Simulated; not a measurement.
# TiPbO3: the cost of one run

Method: DFT r2SCAN, scalar-relativistic, plane waves, PAW.

### 1 Starting point

The structure is cubic, space group Pm-3m (No. 221). The conventional cell has a = 3.969 Å, b = 3.969 Å, c = 3.969 Å, α = 90.00°, β = 90.00°, γ = 90.00°. Ti (site symmetry m-3m) is surrounded by 6 O at 1.98 Å. Pb (site symmetry m-3m) is surrounded by 12 O at 2.81 Å. O (site symmetry 4/mmm) has 2 Ti at 1.98 Å and 4 Pb at 2.81 Å as nearest neighbours.

Structure file:

```xyz
5
Lattice="3.9690 0.0000 0.0000 0.0000 3.9690 0.0000 0.0000 0.0000 3.9690" Properties=species:S:1:pos:R:3 pbc="T T T"
Ti    1.9845    1.9845    1.9845
Pb    0.0000    0.0000    0.0000
O     1.9845    0.0000    1.9845
O     1.9845    1.9845    0.0000
O     0.0000    1.9845    1.9845
```

This is candidate A: structure listed in a database for this formula (Pm-3m, No. 221).

(A quick probe on a coarse mesh, which set the mesh and smearing, is not shown.)

### 3 Coarse relaxation (candidate A)

File input.yaml:

```yaml
crystal:
  lattice:
    - [3.969049, 0.0, 0.0]
    - [0.0, 3.969049, 0.0]
    - [0.0, 0.0, 3.969049]
  atoms:
    - { symbol: Ti, position: [0.5, 0.5, 0.5] }
    - { symbol: Pb, position: [0.0, 0.0, 0.0] }
    - { symbol: O, position: [0.5, 0.0, 0.5] }
    - { symbol: O, position: [0.5, 0.5, 0.0] }
    - { symbol: O, position: [0.0, 0.5, 0.5] }
basis:
  ecutwfc: 500
kpoints:
  mp_grid: { grid: [4, 4, 4] }
hamiltonian:
  xc: r2scan
scf:
  occupations: { method: gaussian, width: 0.1 }
  lower_state_search: "off"
output:
  forces: true
  stress: true
  eigenvalues: true
relax:
  adjacent_minimum: "off"
  f_tol: 0.04
  max_steps: 70
  cell: { stress_tol: 0.4 }
```

The run is started by

```bash
> dft run input.yaml --threads 1 --pin off --max-ram 3072MiB --backend cpu --events-out ev --progress --plain --runs-dir out
```

What time and memory should one allow on 1 thread of Arm Neoverse V2, shared host?

About 9.1 s, with a peak of 0.45 GiB.
